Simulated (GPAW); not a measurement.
The system is TiNi.

```
Ni Ti
1.0
     2.98807    0.00000    0.00000
     0.00000    2.98807    0.00000
     0.00000    0.00000    2.98807
Ni Ti
1 1
Direct
  0.00000 0.00000 0.00000
  0.50000 0.50000 0.50000
```

The cell comes from a database or a generator and needn't be the stable form of this composition.

```yaml
Program: GPAW 26.7.0
Task: relaxation of cell and atoms
Functional: PBEsol
Dispersion: D3
Potentials_or_basis: PAW data sets generated in the run's folder for this functional
Cutoff: 600 eV
Basis: pw
k_mesh: 9 × 9 × 9
Occupations: fermi-dirac, width 0.05 eV
Spin: collinear spin, ferromagnetic start
Starting_moments: "[1.0, 1.0] μB"
```

At the start: pressure -7.8 GPa; volume 13.34 Å³/atom.

Where does the relaxation end?

Over 4 steps the energy falls by 13.0 meV/atom and the volume is 12.75 Å³/atom (-4.4 %); space group Pm-3m (No. 221, to 0.05 Å); moment 0.00 μB per cell.

Step by step:
| step | energy change (eV) | largest force (eV/Å) | pressure (GPa) | volume (Å³) |
| --- | --- | --- | --- | --- |
| 1 | 0.0000 | 0.0000 | -7.76 | 26.68 |
| 2 | -0.0142 | 0.0000 | -5.55 | 26.31 |
| 3 | -0.0259 | 0.0000 | 0.33 | 25.45 |
| 4 | -0.0260 | 0.0000 | -0.01 | 25.50 |

Final structure:
```
CELL_PARAMETERS angstrom
2.94339 0.00000 0.00000
0.00000 2.94339 0.00000
0.00000 0.00000 2.94339
ATOMIC_POSITIONS crystal
Ni 0.00000 0.00000 0.00000
Ti 0.50000 0.50000 0.50000
```

Caveat: each step starts from the last one's moments, so a moment once lost doesn't come back; the stock nickel data set gives pressures a few GPa off other programs; the real-space grid changes only in steps as the cell moves; pairwise dispersion overbinds metals, which lowers pressure and volume.

Cost: the PBEsol+D3 cell relaxation behind this (2 atoms in its input) took 2.5 min (wall time) on one thread of Arm Neoverse V2. The host was shared with other jobs, which can slow a run.
